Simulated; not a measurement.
# Mg5Se (Cm): a series of runs

One crystal, Mg5Se, is run at these levels: PBEsol, r2SCAN, PBE, PBEsol+D3(BJ); tasks: relaxation of cell and atoms.

Everything below comes from runs of the program. Logs are shortened: lines on timing, memory, paths and dates and some standing lists are left out, and cuts for length are marked.

**1. The crystal as given**

Symmetry: Cm, No. 8, monoclinic system. Conventional cell: a = 10.841 Å, b = 3.441 Å, c = 7.921 Å, α = 90.00°, β = 107.57°, γ = 90.00°. Around Se (site symmetry m) lie 6 Mg at 2.69 to 2.80 Å. Mg (site symmetry m) is surrounded by 2 Se at 2.80 Å. Around Mg (site symmetry m) lie 2 Se at 2.69 Å and 1 Mg at 3.05 Å. Around Mg (site symmetry m) lie 12 Mg at 3.05 to 3.44 Å. Mg (site symmetry m) has 11 Mg at 3.17 to 3.44 Å as nearest neighbours. Mg (site symmetry m) has 2 Se at 2.76 Å as nearest neighbours.

The cell comes from a database or a generator and needn't be the stable form of this composition.

**2. Relaxation of cell and atoms, PBEsol**

The input, input.yaml:

```yaml
crystal:
  lattice:
    - [5.420468, -1.720512, 0.0]
    - [5.420468, 1.720512, 0.0]
    - [-2.390487, 0.0, 7.551429]
  atoms:
    - { symbol: Se, position: [0.583233, 0.583233, 0.703526] }
    - { symbol: Mg, position: [0.279588, 0.279588, 0.672988] }
    - { symbol: Mg, position: [0.95013, 0.95013, 0.454399] }
    - { symbol: Mg, position: [0.656875, 0.656875, 0.29167] }
    - { symbol: Mg, position: [0.339645, 0.339645, 0.10467] }
    - { symbol: Mg, position: [0.023862, 0.023862, 0.939414] }
hamiltonian:
  xc: pbesol
  pseudopotentials: { kind: paw }
kpoints:
  mp_grid: { grid: [8, 8, 4] }
scf:
  occupations: { method: fermi_dirac, width: 0.05 }
output:
  forces: true
  stress: true
  eigenvalues: true
relax:
  f_tol: 0.01
  max_steps: 40
  cell: { stress_tol: 0.05 }
```

Potentials or basis: built-in PAW.

Launch:

```console
$ dft run input.yaml --threads 2 --pin off --max-ram 5632MiB --backend cpu --events-out ev --progress --plain --runs-dir out
```

The log of the run:

```text
Warning: RAYON_NUM_THREADS=2 ignored (pool sized by the plan → 2); use --threads N
Engine: dft, x86_64-unknown-linux-gnu
Pseudopotentials: kind: paw
Pseudopotential: Se, paw, valence charge 16, recommended cutoff 420 eV (normal), Se.paw
Pseudopotential: Mg, paw, valence charge 10, recommended cutoff 420 eV (normal), Mg.paw
Functional definition: PBEsol
  exchange = pbesol_x
  correlation = pbesol_c
Crystal: 6 atoms, lattice volume = 140.849 Å³
Basis set: ecut = 420 eV, 2765 PW (Γ), exchange–correlation on 80×80×108 points (8 copies of the dense FFT grid, shifted against one another)
Bands: 40, of which v1, the nominal top of the filled ones, is band 33 counted from 1 (32 counted from 0)
Symmetry: 2 space group operations
Space group: Cm (ITA 8), of the structure as read, at distance tolerance 5.2e-5 Å
k-points: 78 of 256 (time reversal used)
Non-local potential: Se, projectors of the file, l = 0: 2, l = 1: 2, l = 2: 3, l = 3: 1
Non-local potential: Mg, projectors of the file, l = 0: 3, l = 1: 2, l = 2: 1
PAW form: soft (Blöchl's): semilocal exchange-correlation on the pseudo side does not see the compensation charge
PAW frozen core: Se, regenerated for the run's functional, and the local potential with it (the file was generated under x = pbe(κ = 0.804, μ = 0.2195149727645171), c = pbe(β = 0.06672455060314922))
PAW frozen core: Mg, regenerated for the run's functional, and the local potential with it (the file was generated under x = pbe(κ = 0.804, μ = 0.2195149727645171), c = pbe(β = 0.06672455060314922))
PAW one-centre angular grid: Se, 590 points (default); XC on 64 Gauss nodes
PAW one-centre angular grid: Mg, 110 points (default); XC on 64 Gauss nodes
Initial density: superposition of atomic densities (neutral atoms: chi_scale 0, normalization atom), corrected by the library's trained network
Initial wavefunctions: pseudopotential atomic-orbital guess
Functional: x = pbesol(κ = 0.804, μ = 0.12345679012345678), c = pbesol(β = 0.046)
SCF iter   1: F=—  HF=-14985.775452 eV  |F-HF|=—  |Δ(HF+E_count)|=         —  Δρ=2.62e-3  dr2=2.56e-2  ethr=1.77e-3  ⟨swp⟩=8.5  Hψ=13787  notcnv=0  defer=19
preconditioner: auto → Kerker (q_TF=auto, 2.404 Å⁻¹)  [metal: Δε(μ)=0.008 eV  Ē_g=5.708 eV  σ=0.050 eV  W_gap=0.04  n_scr=28 (ndim 8)  ℏωp=11.7 eV  f_vac=0.000  D(μ)=1.88/eV (n_scr^D=6)]
SCF iter   2: F=—  HF=-14985.771388 eV  |F-HF|=—  |Δ(HF+E_count)|=   4.06e-3  Δρ=1.46e-3  dr2=1.34e-2  ethr=3.88e-5  ⟨swp⟩=1.6  Hψ=3857  notcnv=0  defer=39
SCF iter   3: F=—  HF=-14985.768737 eV  |F-HF|=—  |Δ(HF+E_count)|=   2.65e-3  Δρ=4.68e-4  dr2=1.74e-3  ethr=2.02e-5  ⟨swp⟩=2.0  Hψ=3277  notcnv=0  defer=39
SCF iter   4: F=—  HF=-14985.768324 eV  |F-HF|=—  |Δ(HF+E_count)|=   4.13e-4  Δρ=1.49e-4  dr2=8.12e-5  ethr=2.64e-6  ⟨swp⟩=2.0  Hψ=3530  notcnv=0  defer=39
[... 74 lines left out ...]
E sigma→0 (E₀):  -14985.783544 eV
Entropy (-TS):   -0.015486 eV (-2.581 meV/atom)
Fermi energy:    6.364753 eV
--- Per-component energies (eV) ---
  E_band       = -2168.125044
  E_kinetic    = 495.593895
  E_local      = -10918.145439  (includes V_loc(G=0)·N_el)
  E_nonlocal   = -111.025122
  E_hartree    = 4282.897814
  E_xc         = -245.216826
  E_vxc        = -282.083567  (∫ρ·V_xc dr)
  E_paw        = -3274.933781  (= ΣΔE_a)
  E_vpaw       = 81.740198  (= ΣTr[D̂ρ^β])
  E_aug_tail   = -0.000610  (compensation charges beyond the density's cutoff)
  E_ewald      = -5216.248494
  E_core_change = 1.302762  (= ΣΔE_core)
  E_smearing   = -0.015486  (= −TS)
  E_closure    = -0.000000  (closes the sum)
  Σ components = -14985.791287   (vs F -14985.791287, Δ=0.00e0)
--- Forces (eV/Å), atoms counted from 1 ---
  atom   1  Se    -0.00051582     0.00000000    -0.00061900
  atom   2  Mg    -0.00190216     0.00000000     0.00088303
  atom   3  Mg     0.00620055    -0.00000000     0.00305062
  atom   4  Mg    -0.00387821     0.00000000    -0.00109268
  atom   5  Mg    -0.00274203     0.00000000    -0.00118231
  atom   6  Mg     0.00283678    -0.00000000    -0.00103850
  max |Σ_I F_I| component: 1.16e-6 eV/Å
--- Stress (GPa, compression-positive) ---
        0.033890       0.000000       0.005281
        0.000000      -0.010141      -0.000000
        0.005281      -0.000000       0.022492
  P = ⅓ Tr σ = 0.0154 GPa (0.154 kbar)
--- Band table (eV; the first three rows and the last of 78) ---
  k-point 0: bands = ["-69.5840", "-69.4387", "-69.3971", "-69.3306", "-69.3230", "-41.5588", "-41.5580", "-41.5347", "-41.5321", "-41.5215", "-36.5369", "-36.5208", "-36.5180", "-36.3848", "-36.3788", "-36.3774", "-36.3448", "-36.3403", "-36.3336", "-36.2825", "-36.2731", "-36.2686", "-36.2656", "-36.2623", "-36.2503", "-7.5859", "0.6073", "0.8564", "1.7679", "3.7205", "4.7157", "4.9707", "5.7552", "6.6072", "8.3710", "9.2332", "9.9518", "10.3645", "10.6385", "11.1428"]
  k-point 1: bands = ["-69.5840", "-69.4387", "-69.3971", "-69.3306", "-69.3230", "-41.5588", "-41.5580", "-41.5347", "-41.5321", "-41.5215", "-36.5369", "-36.5208", "-36.5180", "-36.3848", "-36.3788", "-36.3774", "-36.3448", "-36.3403", "-36.3336", "-36.2825", "-36.2731", "-36.2686", "-36.2656", "-36.2624", "-36.2503", "-7.5846", "0.1355", "1.5656", "1.8030", "3.3656", "4.9709", "5.1824", "5.8627", "6.0622", "7.8214", "8.6842", "9.5855", "10.7953", "11.6307", "12.4105"]
  k-point 2: bands = ["-69.5840", "-69.4387", "-69.3971", "-69.3306", "-69.3230", "-41.5588", "-41.5580", "-41.5347", "-41.5321", "-41.5215", "-36.5369", "-36.5208", "-36.5180", "-36.3848", "-36.3788", "-36.3774", "-36.3448", "-36.3403", "-36.3336", "-36.2825", "-36.2730", "-36.2686", "-36.2656", "-36.2624", "-36.2503", "-7.5834", "-0.0665", "1.7129", "2.4218", "2.8201", "4.9711", "5.1823", "6.0684", "6.5293", "6.8041", "7.7471", "10.2398", "11.1745", "12.3920", "12.7002"]
  k-point 77: bands = ["-69.5840", "-69.4387", "-69.3971", "-69.3306", "-69.3230", "-41.5588", "-41.5580", "-41.5347", "-41.5321", "-41.5215", "-36.5369", "-36.5208", "-36.5180", "-36.3848", "-36.3788", "-36.3772", "-36.3448", "-36.3397", "-36.3338", "-36.2825", "-36.2733", "-36.2689", "-36.2653", "-36.2618", "-36.2513", "-7.5301", "0.1137", "0.9474", "1.8877", "3.2909", "4.3431", "4.9354", "5.8807", "7.5385", "8.3166", "9.5980", "10.6001", "11.4989", "11.9178", "12.2322"]
--- Relaxed structure (5 steps of the walk, 5 accepted, 1 SCFs on fresh bases) ---
  F+E_penalty+E_count = -14985.79128696 eV   max|allowed force component| = 6.201e-3 eV/Å   (the final SCF, on the basis selected at the relaxed cell)
  cell:  # Å, volume = 136.6912 Å³
    - [5.32003810453871, -1.7260909257632986, 0.04821706128553399]
    - [5.32003810453871, 1.7260909257632986, 0.04821706128553399]
    - [-2.279023548062283, -4.576459940220051e-18, 7.422071207474163]
  atoms:
    - { symbol: Se, position: [0.5863954878022027, 0.5863954878022027, 0.7024295190321841] }
    - { symbol: Mg, position: [0.2821441837527293, 0.2821441837527293, 0.6726687253205883] }
    - { symbol: Mg, position: [0.950921613670973, 0.950921613670973, 0.45556480480616734] }
    - { symbol: Mg, position: [0.6553082138076909, 0.6553082138076909, 0.29439768162632807] }
    - { symbol: Mg, position: [0.33637125595485445, 0.33637125595485445, 0.10392806139091415] }
    - { symbol: Mg, position: [0.022192245011549677, 0.022192245011549677, 0.9376782078238189] }
```

Wall time 49 s (2 threads of Intel Xeon 6975P-C (Granite Rapids), shared host); peak memory 0.68 GiB.

What came out:

| Property | Result |
| --- | --- |
| Free energy | -14985.7913 eV |
| Relaxed volume | 22.78 Å³/atom |
| Relaxed cell | a = 5.593 Å, b = 5.593 Å, c = 7.764 Å, α = 105.72°, β = 105.72°, γ = 35.95° |
| Space group after relaxing (to 0.05 Å) | Cm (No. 8) |
| Energy gained by relaxing | 3.8 meV/atom |
| Ionic steps | 6 |
| Pressure after relaxing | 0.0 GPa |
| Largest force after relaxing | 0.007 eV/Å |
| Band gap on the k mesh | none (metal or under the smearing width) |

Forces in eV/Å, atoms in the order of the input:
```
Se  -0.001  0.000 -0.001
Mg  -0.002  0.000  0.001
Mg   0.006  0.000  0.003
Mg  -0.004  0.000 -0.001
Mg  -0.003  0.000 -0.001
Mg   0.003  0.000 -0.001
```

Step by step:
| step | energy change (eV) | largest force (eV/Å) | volume (Å³) |
| --- | --- | --- | --- |
| 1 | 0.0000 | 0.1123 | 140.85 |
| 2 | -0.0205 | 0.0349 | 137.75 |
| 3 | -0.0225 | 0.0229 | 136.68 |
| 4 | -0.0228 | 0.0200 | 136.80 |
| 5 | -0.0231 | 0.0069 | 136.69 |
| 6 | -0.0229 | 0.0069 | 136.69 |

Final structure:
```
Se Mg
1.0
     5.32004   -1.72609    0.04822
     5.32004    1.72609    0.04822
    -2.27902    0.00000    7.42207
Se Mg
1 5
Direct
  0.58640 0.58640 0.70243
  0.28214 0.28214 0.67267
  0.95092 0.95092 0.45556
  0.65531 0.65531 0.29440
  0.33637 0.33637 0.10393
  0.02219 0.02219 0.93768
```

Levels at points of the mesh, in eV from the Fermi level:
```
              k point  band 31  band 32  band 33  band 34  band 35  band 36
   (0.00, 0.00, 0.00)    -1.65    -1.39    -0.61     0.24     2.01     2.87
  (0.00, 0.00, -0.50)    -1.39    -1.18    -0.30     0.16     0.44     1.38
  (0.00, -0.50, 0.00)    -1.92    -0.88    -0.35    -0.08     0.24     1.49
 (0.00, -0.50, -0.50)    -1.52    -1.46     0.10     0.26     0.90     1.30
 (-0.50, -0.50, 0.00)    -2.15    -1.43    -0.18     1.33     2.06     3.33
(-0.50, -0.50, -0.50)    -2.02    -1.43    -0.48     1.17     1.95     3.23
```

Caveat: the plane-wave basis is chosen anew once the cell has moved, so the energies of steps on either side of that aren't comparable; the PAW data sets come from PBE, with cores solved anew for the run's functional, which leaves a small shift of forces and pressure.

**3. Relaxation of cell and atoms, r2SCAN**

input.yaml: that of step 2 with these lines changed.

```diff
@@ -13,3 +13,3 @@
 hamiltonian:
-  xc: pbesol
+  xc: r2scan
   pseudopotentials: { kind: paw }
```

Potentials or basis: built-in PAW.

Launch:

```console
$ dft run input.yaml --threads 2 --pin off --max-ram 5632MiB --backend cpu --events-out ev --progress --plain --runs-dir out
```

It took 2.9 min on 2 threads of AMD EPYC 7R43 (Zen 3), shared host; peak memory 1.1 GiB.

It converged, with:

- Free energy: -15111.5233 eV
- Relaxed volume: 23.07 Å³/atom
- Relaxed cell: a = 5.604 Å, b = 5.604 Å, c = 7.842 Å, α = 105.24°, β = 105.24°, γ = 35.79°
- Space group after relaxing (to 0.05 Å): Cm (No. 8)
- Energy gained by relaxing: 3.3 meV/atom
- Ionic steps: 5
- Pressure after relaxing: 0.0 GPa
- Largest force after relaxing: 0.010 eV/Å
- Band gap on the k mesh: none (metal or under the smearing width)

Forces on the atoms (eV/Å):
```
Se   0.002  0.000  0.002
Mg   0.009  0.000  0.003
Mg  -0.001  0.000 -0.005
Mg  -0.007  0.000 -0.003
Mg  -0.001  0.000  0.004
Mg  -0.002  0.000 -0.001
```

Step by step:
```
step  energy change (eV)  largest force (eV/Å)  volume (Å³)
   1              0.0000                0.1718       140.85
   2             -0.0173                0.0313       138.75
   3             -0.0189                0.0248       138.34
   4             -0.0201                0.0098       138.41
   5             -0.0198                0.0098       138.41
```

Final structure:
```
Se Mg
1.0
     5.33219   -1.72205    0.06600
     5.33219    1.72205    0.06600
    -2.25961    0.00000    7.50903
Se Mg
1 5
Direct
  0.58214 0.58214 0.69755
  0.27897 0.27897 0.67585
  0.94932 0.94932 0.45700
  0.65649 0.65649 0.29133
  0.34214 0.34214 0.10910
  0.02427 0.02427 0.93584
```

Levels at points of the mesh, in eV from the Fermi level:
| k point | band 30 | band 31 | band 32 | band 33 | band 34 | band 35 | band 36 | band 37 |
| --- | --- | --- | --- | --- | --- | --- | --- | --- |
| (0.00, 0.00, 0.00) | -2.77 | -1.86 | -1.71 | -0.57 | 0.07 | 2.19 | 3.00 | 3.68 |
| (0.00, 0.00, -0.50) | -3.91 | -1.71 | -1.27 | -0.43 | 0.11 | 0.51 | 1.57 | 4.33 |
| (0.00, -0.50, 0.00) | -2.58 | -2.11 | -0.84 | -0.29 | -0.04 | 0.32 | 1.48 | 1.91 |
| (0.00, -0.50, -0.50) | -2.64 | -1.62 | -1.46 | 0.09 | 0.25 | 0.93 | 1.39 | 2.05 |
| (-0.50, -0.50, 0.00) | -3.69 | -2.31 | -1.74 | -0.32 | 1.39 | 2.20 | 3.64 | 4.54 |
| (-0.50, -0.50, -0.50) | -3.37 | -2.13 | -1.74 | -0.73 | 1.30 | 2.00 | 3.55 | 4.60 |

Caveat: the plane-wave basis is chosen anew once the cell has moved, so the energies of steps on either side of that aren't comparable; the PAW data sets come from PBE, with cores solved anew for the run's functional, which leaves a small shift of forces and pressure.

(Continued in part 2 of 2.)
